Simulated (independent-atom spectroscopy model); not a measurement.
Simulated without chemical shifts from Dirac-Slater cross sections, dipole angular factors and TPP-2M paths; analyser transmission is flat. The TPP-2M gap parameter is set to 0, which shortens the paths if the solid is an insulator. Listed are full shells bound by more than 14 eV, with kinetic energy above 150 eV and area above 1 % of the strongest (a doublet is listed only if both partners pass the cuts on binding and kinetic energy, and then whole if its stronger partner passes 1 %); Auger lines and the 2s levels of N, O and F are left out, and shallow levels are bands in real solids. Conditions: photon energy 1486.7 eV, 90° between source and analyser; density 10.509 g/cm³.

Question: Every element of the compound shows at least one peak. Which elements are present, and in what ratio?

```
binding energy (eV)  relative intensity
               32.1                16.0
               33.3                11.2
               48.0                 8.9
               60.8                62.4
               63.0                 3.9
               63.8                49.0
               95.2                 4.1
               95.6                25.8
              153.2                 7.8
              162.5                 8.6
              163.6                 4.4
              230.9                12.7
              296.3                80.0
              311.9                53.6
              495.8                37.7
              528.2               100.0
              537.5                68.7
              577.8                13.5
              691.1                11.8
              766.4                53.4
              812.7                24.6
              940.0                16.5
```

In this model the signal per atom, relative to the largest, is 1.00 for the peak at 528.2, 0.800 for the peak at 296.3, 0.127 for the peak at 230.9.

Answer: SbIrS. Assignments: 32.1 Sb 4d5/2, 33.3 Sb 4d3/2, 48.0 Ir 5p3/2, 60.8 Ir 4f7/2, 63.0 Ir 5p1/2, 63.8 Ir 4f5/2, 95.2 Ir 5s, 95.6 Sb 4p, 153.2 Sb 4s, 162.5 S 2p3/2, 163.6 S 2p1/2, 230.9 S 2s, 296.3 Ir 4d5/2, 311.9 Ir 4d3/2, 495.8 Ir 4p3/2, 528.2 Sb 3d5/2, 537.5 Sb 3d3/2, 577.8 Ir 4p1/2, 691.1 Ir 4s, 766.4 Sb 3p3/2, 812.7 Sb 3p1/2, 940.0 Sb 3s. Intensity over signal per atom gives Sb 100.0/1.00 ≈ 100, Ir 80.0/0.800 ≈ 100, S 12.7/0.127 ≈ 100, in the ratio 1 : 1 : 1.
